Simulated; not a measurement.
## AlH3 with Sn replacing Al — gradients around a point defect

Defect: Sn replacing Al, cell charge +1, 32 atoms; a supercell of AlH3 (space group R-3c) built from a structure deposited in the COD, with all atoms left at the host's positions.

Space group R-3:H (No. 148); a = 8.8618, c = 11.7744 Å, γ = 120.00°.

```
site  Wyckoff  site symmetry       x       y       z
  Sn       3a            -3.  0.0000  0.0000  0.0000
 Al2       9e             -1  0.1667  0.8333  0.3333
 Al5       3b            -3.  0.0000  0.0000  0.5000
 Al6       9d             -1  0.8333  0.1667  0.1667
  H9      18f              1  0.9807  0.1473  0.5833
 H10      18f              1  0.4807  0.6473  0.5833
 H11      18f              1  0.9807  0.6473  0.5833
 H12      18f              1  0.8140  0.8140  0.2500
```

One atom of each set is listed; the run and its k-mesh use a cell of 32 atoms with edges of 6.45, 6.45, 6.45 Å.

All values are calculated (DFT, PBE, plane waves and PAW, scalar-relativistic, 420 eV cutoff, Γ-centred 3×3×3 k-points, Fermi–Dirac smearing 0.01 eV, cell charge +1), not measured.

V_zz is the principal component of the electric field gradient with the largest magnitude, η = (V_xx − V_yy)/V_zz and C_Q = eQV_zz/h.

Moments used: Q(2H) = 2.858 mb; Q(27Al) = 146.6 mb. A dash for C_Q marks nuclei without such a moment.

The last gradient column comes from a run on the pure host: its own cell of 8 atoms at the same lattice, PBE, 9×9×9 k-points, atoms as given. Small differences can come from the two k-meshes.

**Question.** List the sites by distance from the defect with their parameters.

**Answer.** The run is not spin-polarised.

```csv
site,atoms alike,distance (Å),to the next image (Å),V_zz (10²¹ V/m²),η,C_Q (MHz),V_zz (η) in the pure host
Sn,1,0.00,6.45,-0.22,0.00,–,Al -0.025 (0.00)
H10,6,1.71,4.87,1.68,0.15,0.116,1.32 (0.15)
H11,6,3.20,4.05,1.32,0.15,0.091,1.32 (0.15)
Al6,3,3.22,3.22,1.42,0.02,5.05,-0.025 (0.00)
H12,6,3.37,3.91,1.32,0.15,0.091,1.32 (0.15)
H9,6,4.19,4.87,1.32,0.16,0.092,1.32 (0.15)
Al2,3,4.43,4.43,-0.52,0.11,-1.84,-0.025 (0.00)
Al5,1,5.48,5.48,<0.005,–,≈0,-0.025 (0.00)
```

Against the pure host, among the host's own atoms, the gradient tensor moves most on Al6 at 3.22 Å, by 1.42 along its most changed direction (V_zz from -0.025 to 1.42); on Al5, the farthest listed (5.48 Å), it moves by 0.03.

The impurity has 6 H at 1.71 Å. Its isomer shift, from the density at the nucleus and a line fitted to measured compounds (rms miss 0.12 mm/s), is 0.77 mm/s against SnO₂, with ΔE_Q = 0.02 mm/s.

The defect repeats with the cell of 32 atoms, so it feels its images. Al6, Al2 and Al5 lie about as near to a second image as to the first, so V_zz and η there (zeros too) aren't those beside a lone defect. A uniform background compensates the cell's charge. Without spin–orbit coupling (the program notes it for Sn) the gradients can shift by some per cent, and by up to a factor of two, as the program warns. The cell keeps the host's lattice, and with the defect in it the PBE pressure is 8 GPa (in a charged cell this depends on the convention for the mean potential). The neighbours have not yet relaxed around the defect (largest force 1.3 eV/Å), and relaxing can change the values around it severalfold.

Hardware: 1 thread of Arm Neoverse V1 (aarch64; 8 cores open to the job, memory cap 2.5 GiB, no GPU), a shared host with a load of 0.6 a core. Wall time 16 s, CPU time 16 s, peak memory 0.53 GiB.
